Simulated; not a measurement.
# Field gradients of Li2S with potassium replacing Li from run to run

Cell of run 1: a supercell of Li2S (antifluorite type, Fm-3m) built from an entry of the Crystallography Open Database (COD) (the entry's cell lengths or inner coordinates differ somewhat from later room-temperature determinations), with all atoms left at the host's positions.

Space group F-43m (No. 216); a = 11.3780 Å.

```
site  Wyckoff  site symmetry       x       y       z
   K       4a           -43m  0.5000  0.0000  0.5000
 Li2      24g           2.mm  0.7500  0.0000  0.7500
 Li8       4b           -43m  0.0000  0.5000  0.0000
 Li9       4d           -43m  0.7500  0.7500  0.7500
Li10      24f           2.mm  0.0000  0.7500  0.0000
Li16       4c           -43m  0.2500  0.2500  0.2500
 S17      16e            .3m  0.3750  0.1250  0.3750
 S20      16e            .3m  0.8750  0.8750  0.6250
```

One atom of each set is listed; the run and its k-mesh use a cell of 24 atoms with edges of 8.05, 8.05, 8.05 Å.

Relaxed positions (PBE, cell held):

K (0.5000, 0.0000, 0.5000)
Li2 (0.7500, 0.0030, 0.7500)
Li8 (0.0000, 0.5000, 0.0000)
Li9 (0.7500, 0.7500, 0.7500)
Li10 (0.0000, 0.7434, 0.0000)
Li16 (0.2500, 0.2500, 0.2500)
S17 (0.3643, 0.1357, 0.3643)
S20 (0.8747, 0.8747, 0.6253)

All runs are DFT with the program (plane waves and PAW, scalar-relativistic unless spin–orbit coupling is named, Γ-centred meshes, Fermi–Dirac smearing where given) in this cell.

Run 1: PBE, atoms at the host's positions; 420 eV, 3×3×3 k-points, smearing 0.01 eV.
Run 2: PBE, atoms relaxed; 420 eV, 3×3×3 k-points, smearing 0.01 eV.
Run 3: r2SCAN, at the relaxed atoms; 500 eV, 3×3×3 k-points, smearing 0.01 eV.

```json
{"run": "1", "S17 V_zz (η)": "-5.26 (0.00)", "S20 V_zz (η)": "0.014 (0.00)"}
{"run": "2", "S17 V_zz (η)": "-5.39 (0.00)", "S20 V_zz (η)": "0.32 (0.00)"}
{"run": "3", "S17 V_zz (η)": "?", "S20 V_zz (η)": "?"}
```

V_zz in 10²¹ V/m²; 2 of the 8 sets of like atoms are followed.

(1) Estimate the row of run 3.

Results:

(1) S17: -5.41 (0.00); S20: 0.31 (0.00). It lies nearest to run 2, from whose tensors on these sites it differs by 0.02 at most (largest principal value of the difference). Taken one at a time, the positions of the atoms (as given or relaxed) move the tensors on these sites by up to 0.31 (largest principal value of the change, on S20), the functional (r2SCAN with its higher cutoff) by 0.02. The defect's own atom has next to no gradient in any run.

The defect repeats with the cell of 24 atoms, so it feels its images: sites between two images don't show the values beside a lone defect, and zeros or small values of η there can come from the images' arrangement. The relaxation keeps the site symmetry -43m of the start, so the impurity can't leave its site; a start off the site could end lower. In run 1 the atoms aren't at the calculated equilibrium (largest force 2.9 eV/Å). The cell keeps the host's lattice, at a calculated pressure of 5 GPa in run 1.

Cost: 3 timed runs behind this (inputs of 24 atoms) took 16 to 36 s of wall time each, on one thread of Arm Neoverse V2. Launch command: `dft run input.yaml --threads 1 --pin off --max-ram 2560MiB --backend cpu --events-out ev --progress --plain --runs-dir out`. The machines were shared, so the times are rough. The program was a development build.
